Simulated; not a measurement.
# CdSnAs2 (I-42d): band structure with LDA

Aim: the band structure of CdSnAs2 with LDA.

Everything below comes from runs of the program. Logs are shortened: lines on timing, memory, paths and dates and some standing lists are left out, and cuts for length are marked.

**Experimental background.**

A printed reference work, data compilation, original work of 1975 reports, for a bulk crystal of CdSnAs2 at 77 K: band gap 0.278 eV (direct).

The results are compared with them further down.

## (1) The crystal as given

The structure is tetragonal, space group I-42d (No. 122). Conventional cell: a = 6.146 Å, b = 6.146 Å, c = 12.042 Å, α = 90.00°, β = 90.00°, γ = 90.00°. Sn (site symmetry -4) is surrounded by 4 As at 2.63 Å. Cd (site symmetry -4) is surrounded by 4 As at 2.66 Å. Around As (site symmetry 2) lie 2 Sn at 2.63 Å and 2 Cd at 2.66 Å.

The cell is a database's computed one.

## (2) Band structure, LDA

input.yaml reads:

```yaml
crystal:
  lattice:
    - [-3.0730450726, 3.0730450726, 6.021164528]
    - [3.0730450726, -3.0730450726, 6.021164528]
    - [3.0730450726, 3.0730450726, -6.021164528]
  atoms:
    - { symbol: Sn, position: [0.5, 0.5, 0.0] }
    - { symbol: Sn, position: [0.25, 0.75, 0.5] }
    - { symbol: Cd, position: [0.75, 0.25, 0.5] }
    - { symbol: Cd, position: [0.0, 0.0, 0.0] }
    - { symbol: As, position: [0.875, 0.37964141, 0.00464141] }
    - { symbol: As, position: [0.12964141, 0.125, 0.50464141] }
    - { symbol: As, position: [0.375, 0.87035859, 0.99535859] }
    - { symbol: As, position: [0.62035859, 0.625, 0.49535859] }
hamiltonian:
  xc: lda
  pseudopotentials: { kind: paw }
kpoints:
  mp_grid: { grid: [6, 6, 6] }
  band_path:
    path:
      - [[0.0, 0.0, 0.0], [0.0, 0.0, 0.5], [-0.1302407462, 0.1302407462, 0.5], [-0.3151203731, 0.3151203731, 0.3151203731], [0.0, 0.0, 0.0], [0.5, 0.5, -0.5], [0.3151203731, 0.6848796269, -0.3151203731], [0.0, 0.5, 0.0], [0.25, 0.25, 0.25], [0.5, 0.5, -0.1302407462], [0.5, 0.5, -0.5]]
      - [[0.0, 0.0, 0.5], [0.25, 0.25, 0.25]]
    npoints: 10
scf:
  occupations: { method: fermi_dirac, width: 0.05 }
  n_extra_bands: 20
output:
  forces: true
  stress: true
  eigenvalues: true
  fatbands: true
```

Potentials or basis: built-in PAW.

On the command line:

```
$ dft run input.yaml --threads 4 --pin off --max-ram 11264MiB --backend cpu --events-out ev --progress --plain --runs-dir out
```

The log of the run:

```text
Warning: RAYON_NUM_THREADS=4 ignored (pool sized by the plan → 4); use --threads N
scf.n_extra_bands = 20 over 64 filled bands (N_el = 128.0): the run solves 84 bands
Engine: dft, aarch64-unknown-linux-gnu
Pseudopotentials: kind: paw
Pseudopotential: Sn, paw, valence charge 14, recommended cutoff 420 eV (normal), Sn.paw
Pseudopotential: Cd, paw, valence charge 20, recommended cutoff 420 eV (normal), Cd.paw
Pseudopotential: As, paw, valence charge 15, recommended cutoff 420 eV (normal), As.paw
Functional definition: SPW92
  exchange = slater_x
  correlation = pw_c
Crystal: 8 atoms, lattice volume = 227.446 Å³
Basis set: ecut = 420 eV, 4445 PW (Γ)
Bands: 84, of which v1, the nominal top of the filled ones, is band 64 counted from 1 (63 counted from 0)
Symmetry: 8 space group operations
Space group: I-42d (ITA 122), of the structure as read, at distance tolerance 6.1e-5 Å
k-points: 30 of 216 (time reversal used)
Non-local potential: Sn, projectors of the file, l = 0: 2, l = 1: 2, l = 2: 2, l = 3: 2
Non-local potential: Cd, projectors of the file, l = 0: 3, l = 1: 2, l = 2: 2, l = 3: 1
Non-local potential: As, projectors of the file, l = 0: 2, l = 1: 2, l = 2: 3, l = 3: 1
[... 33 lines left out ...]
  E_nonlocal   = -2635.840528
  E_hartree    = 9123.546944
  E_xc         = -1422.038818
  E_vxc        = -954.983959  (∫ρ·V_xc dr)
  E_paw        = -22902.450432  (= ΣΔE_a)
  E_vpaw       = -890.575659  (= ΣTr[D̂ρ^β])
  E_aug_tail   = 0.000060  (compensation charges beyond the density's cutoff)
  E_ewald      = -13162.753431
  E_core_change = 10.683854  (= ΣΔE_core)
  E_smearing   = -0.001357  (= −TS)
  E_closure    = -0.000000  (closes the sum)
  Σ components = -47090.061305   (vs F -47090.061305, Δ=0.00e0)
--- Forces (eV/Å), atoms counted from 1 ---
  atom   1  Sn    -0.00000000     0.00000000     0.00000000
  atom   2  Sn    -0.00000000     0.00000000    -0.00000000
  atom   3  Cd    -0.00000000    -0.00000000     0.00000000
  atom   4  Cd    -0.00000000     0.00000000     0.00000000
  atom   5  As    -0.18649728     0.00000000     0.00000000
  atom   6  As     0.00000000    -0.18649728     0.00000000
  atom   7  As     0.18649728    -0.00000000     0.00000000
  atom   8  As     0.00000000     0.18649728    -0.00000000
  max |Σ_I F_I| component: 5.38e-17 eV/Å
--- Stress (GPa, compression-positive) ---
       -2.518555       0.000000       0.000000
        0.000000      -2.518555       0.000000
        0.000000       0.000000      -2.406406
  P = ⅓ Tr σ = -2.4812 GPa (-24.812 kbar)
--- Band table (eV; the first three rows and the last of 30) ---
  k-point 0: bands = ["-94.2314", "-94.2314", "-55.3788", "-55.3786", "-55.3637", "-55.3637", "-55.3637", "-55.3637", "-27.5658", "-27.5656", "-27.5654", "-27.5654", "-27.5651", "-27.5649", "-27.5649", "-27.5649", "-27.5078", "-27.5076", "-27.5075", "-27.5075", "-27.4831", "-27.4829", "-27.4826", "-27.4826", "-27.4704", "-27.4703", "-27.4703", "-27.4702", "-13.7278", "-13.7263", "-13.7263", "-13.7144", "-13.7056", "-13.7056", "-13.6775", "-13.6732", "-13.6706", "-13.6657", "-4.3303", "-2.7992", "-2.7992", "-2.7848", "-0.5444", "-0.5253", "-0.5075", "-0.5075", "-0.3864", "-0.3463", "-0.3331", "-0.0824", "-0.0768", "-0.0768", "0.1255", "1.6383", "3.5601", "4.3878", "4.3878", "4.6578", "4.8490", "5.6969", "5.6969", "7.1484", "7.7202", "7.7202", "7.8369", "9.0906", "9.5246", "10.7870", "10.7870", "11.1339", "11.6748", "11.9055", "12.0326", "12.0326", "13.0935", "13.0935", "13.6691", "14.0960", "15.2334", "16.6339", "16.6339", "16.6972", "16.7792", "16.9311"]
  k-point 1: bands = ["-94.2314", "-94.2314", "-55.3788", "-55.3786", "-55.3637", "-55.3637", "-55.3637", "-55.3637", "-27.5657", "-27.5656", "-27.5654", "-27.5654", "-27.5651", "-27.5649", "-27.5649", "-27.5648", "-27.5078", "-27.5076", "-27.5075", "-27.5075", "-27.4831", "-27.4829", "-27.4826", "-27.4826", "-27.4704", "-27.4703", "-27.4702", "-27.4702", "-13.7281", "-13.7262", "-13.7245", "-13.7143", "-13.7069", "-13.7066", "-13.6769", "-13.6733", "-13.6702", "-13.6660", "-4.2078", "-2.9321", "-2.8593", "-2.7927", "-0.5536", "-0.5136", "-0.5130", "-0.4845", "-0.3788", "-0.3480", "-0.3347", "-0.2242", "-0.1598", "-0.0653", "0.3272", "1.7234", "3.5047", "4.3536", "4.4186", "4.8588", "5.0448", "5.6738", "5.8052", "6.0961", "7.2920", "7.6281", "8.7071", "9.3731", "10.3283", "10.5918", "10.6834", "11.3377", "11.6927", "11.7717", "11.8547", "12.3649", "13.0446", "13.4142", "14.6354", "14.9084", "15.2302", "15.2543", "15.4545", "15.8076", "16.0566", "16.2313"]
  k-point 2: bands = ["-94.2314", "-94.2314", "-55.3787", "-55.3787", "-55.3637", "-55.3637", "-55.3637", "-55.3637", "-27.5656", "-27.5656", "-27.5655", "-27.5655", "-27.5651", "-27.5649", "-27.5648", "-27.5648", "-27.5077", "-27.5076", "-27.5076", "-27.5076", "-27.4829", "-27.4828", "-27.4827", "-27.4827", "-27.4704", "-27.4703", "-27.4702", "-27.4702", "-13.7277", "-13.7263", "-13.7208", "-13.7142", "-13.7100", "-13.7089", "-13.6756", "-13.6736", "-13.6692", "-13.6668", "-3.8945", "-3.2193", "-2.9528", "-2.8431", "-0.5791", "-0.5117", "-0.5050", "-0.4017", "-0.3629", "-0.3555", "-0.3419", "-0.2977", "-0.2388", "-0.1489", "0.6372", "1.5724", "3.2270", "4.1305", "4.2542", "5.2904", "5.5653", "5.7538", "6.2795", "6.3434", "6.7773", "7.3788", "9.0855", "9.1781", "10.0494", "10.1416", "11.3963", "11.5576", "11.6703", "12.0504", "12.4901", "12.6701", "13.1025", "13.2587", "14.1139", "14.4508", "14.6920", "14.7259", "14.9449", "15.3394", "16.1196", "16.4641"]
  k-point 29: bands = ["-94.2314", "-94.2314", "-55.3787", "-55.3787", "-55.3638", "-55.3638", "-55.3637", "-55.3637", "-27.5657", "-27.5657", "-27.5654", "-27.5654", "-27.5649", "-27.5649", "-27.5649", "-27.5649", "-27.5077", "-27.5077", "-27.5075", "-27.5075", "-27.4830", "-27.4830", "-27.4826", "-27.4826", "-27.4703", "-27.4703", "-27.4703", "-27.4703", "-13.7291", "-13.7291", "-13.7210", "-13.7210", "-13.7027", "-13.7027", "-13.6769", "-13.6769", "-13.6667", "-13.6667", "-3.6974", "-3.6974", "-2.8043", "-2.8043", "-0.5752", "-0.5752", "-0.4667", "-0.4667", "-0.3843", "-0.3843", "-0.3190", "-0.3190", "-0.1772", "-0.1772", "1.1997", "1.1997", "4.3535", "4.3535", "4.9212", "4.9212", "5.4979", "5.4979", "6.1959", "6.1959", "6.7068", "6.7068", "9.1559", "9.1559", "9.2049", "9.2049", "10.0475", "10.0475", "10.6573", "10.6573", "13.4246", "13.4246", "13.7602", "13.7602", "14.3768", "14.3768", "16.2336", "16.2336", "16.5333", "16.5333", "16.9001", "16.9001"]
```

It took 74 s on 4 threads of Arm Neoverse V2, shared host; peak memory 1.4 GiB.

What came out:

```
Free energy             : -47090.0613 eV
Pressure                : -2.5 GPa
Largest force           : 0.186 eV/Å
Band gap on the k mesh  : 0.12 eV, direct
Band gap along the path : 0.04 eV, indirect (least direct gap 0.12 eV)
```

Forces in eV/Å, atoms in the order of the input:
```
Sn   0.000  0.000  0.000
Sn   0.000  0.000  0.000
Cd   0.000  0.000  0.000
Cd   0.000  0.000  0.000
As  -0.186  0.000  0.000
As   0.000 -0.186  0.000
As   0.186  0.000  0.000
As   0.000  0.186  0.000
```

Stress tensor (GPa, compression positive):
```
-2.52  0.00  0.00
 0.00 -2.52  0.00
 0.00  0.00 -2.41
```

Levels at the corners of the path, in eV from the valence-band top:
| point | band 62 | band 63 | band 64 | band 65 | band 66 | band 67 |
| --- | --- | --- | --- | --- | --- | --- |
| Γ | -0.65 | -0.08 | -0.08 | 0.04 | 1.29 | 1.73 |
| X | -1.01 | -0.63 | -0.63 | 0.49 | 0.49 | 2.28 |
| Y | -1.11 | -0.95 | -0.95 | 0.87 | 0.87 | 2.80 |
| S | -1.67 | -0.99 | -0.68 | 1.42 | 1.88 | 1.88 |
| Γ | -0.65 | -0.08 | -0.08 | 0.04 | 1.29 | 1.73 |
| Z | -1.60 | -1.09 | -1.09 | 1.36 | 1.36 | 1.41 |
| S1 | -1.67 | -0.99 | -0.68 | 1.42 | 1.88 | 1.88 |
| N | -1.51 | -1.29 | -0.77 | 1.75 | 2.06 | 2.43 |
| P | -0.99 | -0.93 | -0.93 | 1.19 | 1.19 | 1.89 |
| Y1 | -1.11 | -0.95 | -0.95 | 0.87 | 0.87 | 2.80 |
| Z | -1.60 | -1.09 | -1.09 | 1.36 | 1.36 | 1.41 |
| X | -1.01 | -0.63 | -0.63 | 0.49 | 0.49 | 2.28 |
| P | -0.99 | -0.93 | -0.93 | 1.19 | 1.19 | 1.89 |

Caveat: the k mesh misses the band edges, so the gap on the mesh is wider than the one along the path; spin-orbit coupling is left out, which moves the levels of the heavy elements; the PAW data sets come from PBE, with cores solved anew for the run's functional, which leaves a small shift of forces and pressure.

## (3) How close it comes

Step 2. Measured direct gap of CdSnAs2: 0.278 eV (direct; 77 K; a printed reference work, data compilation, original work of 1975). This calculation gives 0.12 eV (-0.16 eV). 2 values of this kind are on record (0.26 to 0.278 eV); this one was drawn at random. Spin-orbit coupling on As, Cd, Sn is left out. The value is that of LDA, without temperature or zero-point motion. Semilocal functionals fall short of measured gaps as a rule. The cell is a database's relaxed one, not the measured one, which moves gaps too.
